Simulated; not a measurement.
In2SbAs: the effect of functional

In2SbAs:

```xyz
4
Lattice="2.2698 1.3105 7.4014 -2.2698 1.3105 7.4014 0.0000 -2.6210 7.4014" Properties=species:S:1:pos:R:3 pbc="T T T"
Sb    0.0000    0.0000   13.8707
In    0.0000    0.0000   10.9940
In    0.0000    0.0000    0.1090
As    0.0000    0.0000    2.7814
```

The cell comes from a database or a generator and needn't be the stable form of this composition.

Alike in all runs:

| Item | Value |
| --- | --- |
| Program | unnamed code |
| Task | band structure |
| Potentials or basis | all-electron LAPW, scalar-relativistic |
| Cutoff | 247 eV (chosen from the basis error) |
| Basis error allowed | 0.002 eV/atom |
| k mesh | 7 × 7 × 7 |
| Occupations | fermi-dirac, width 0.05 eV |
| Spin | no spin polarisation |

| functional | pressure (GPa) | largest force (eV/Å) |
| --- | --- | --- |
| PBEsol | -2.2 | 0.03 |
| LDA | -3.5 | 0.03 |
| r2SCAN | ? | ? |

Question: What does the run with functional r2SCAN give?

Answer: Pressure -1.7 GPa; largest force 0.04 eV/Å.

Wall time of the runs with 4 atoms in the input: PBEsol band structure, 1.7 min; LDA band structure, 1.7 min; r2SCAN band structure, 1.9 min. They ran on 2 threads of AMD EPYC 7R43 (Zen 3). This isn't a like-for-like benchmark. The hosts were shared, and the program was a development build.
